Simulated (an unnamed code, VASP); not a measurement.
GaP: VASP beside the unnamed code

INCAR

```
SYSTEM = GaP
  PREC = Accurate
  ENCUT = 600
  EDIFF = 1E-7
  ISMEAR = 0
  SIGMA = 0.02
  LREAL = .FALSE.
  LASPH = .TRUE.
  NELM = 80
  ALGO = Normal
  ISIF = 3
  LWAVE = .FALSE.
  LCHARG = .FALSE.
  GGA = PE
  IVDW = 12
  IBRION = 2
  NSW = 70
  EDIFFG = -0.005
```

Contents of KPOINTS:

```
regular mesh
0
G
  8 8 8
  0 0 0
```

Contents of POSCAR:

```
GaP
1.0
    0.0000000000      2.7525368107      2.7525368107
    2.7525368107      0.0000000000      2.7525368107
    2.7525368107      2.7525368107      0.0000000000
Ga P
1 1
Direct
    0.0000000000      0.0000000000      0.0000000000
    0.2500000000      0.2500000000      0.2500000000
```

Input for the unnamed code:

```yaml
crystal:
  lattice:
    - [0.0, 2.7525368107, 2.7525368107]
    - [2.7525368107, 0.0, 2.7525368107]
    - [2.7525368107, 2.7525368107, 0.0]
  atoms:
    - { symbol: Ga, position: [0.0, 0.0, 0.0] }
    - { symbol: P, position: [0.25, 0.25, 0.25] }
basis:
  ecutwfc: 420
kpoints:
  mp_grid: { grid: [8, 8, 8] }
hamiltonian:
  xc: pbe
  dispersion: d3bj
scf:
  occupations: { method: gaussian, width: 0.02 }
output:
  forces: true
  stress: true
  eigenvalues: true
relax:
  adjacent_minimum: "off"
  f_tol: 0.005
  max_steps: 50
  cell: { stress_tol: 0.05 }
```

Alike in both runs: task relaxation of cell and atoms; functional PBE; dispersion D3(BJ); k mesh 8 × 8 × 8; occupations gaussian, width 0.02 eV; no spin polarisation.

|  | VASP | unnamed code |
| --- | --- | --- |
| version | VASP 6.6.1 | unnamed code |
| potentials or method | VASP PAW PBE potentials, release 64 (Ga_d, P) | scalar-relativistic, plane waves, PAW |
| plane-wave cutoff (eV) | 600 | 420 |
| valence electrons in the cell | 18 | 18 |

|  | VASP | unnamed code | unnamed code less VASP |
| --- | --- | --- | --- |
| gap on the k mesh at the Fermi level, each at its own relaxed structure (eV) | 1.64 | 1.64 | +0.001 |
| relaxed volume (Å³/atom) | 20.18 | 20.18 | +0.003 |
| relaxed cell length with the largest relative difference (Å) | 3.850 | 3.850 | +0.0002 |
| energy change over the relaxation (meV/atom) | -6 | -5 | +0.2 |

A k mesh can miss the band edges. As with any semilocal functional, this PBE gap is likely too small.

Cost of the runs:

- unnamed code: 8.4 s of wall time on 1 thread of an Arm Neoverse V1, started by `dft run input.yaml --threads 1 --pin off --max-ram 2560MiB --backend cpu --events-out ev --progress --plain --runs-dir out`.

Each run was timed once on a shared host, so it is rough. The unnamed code's time covers its whole relaxation, of 4 steps. The unnamed code was a development build. These times show the scale of the cost.
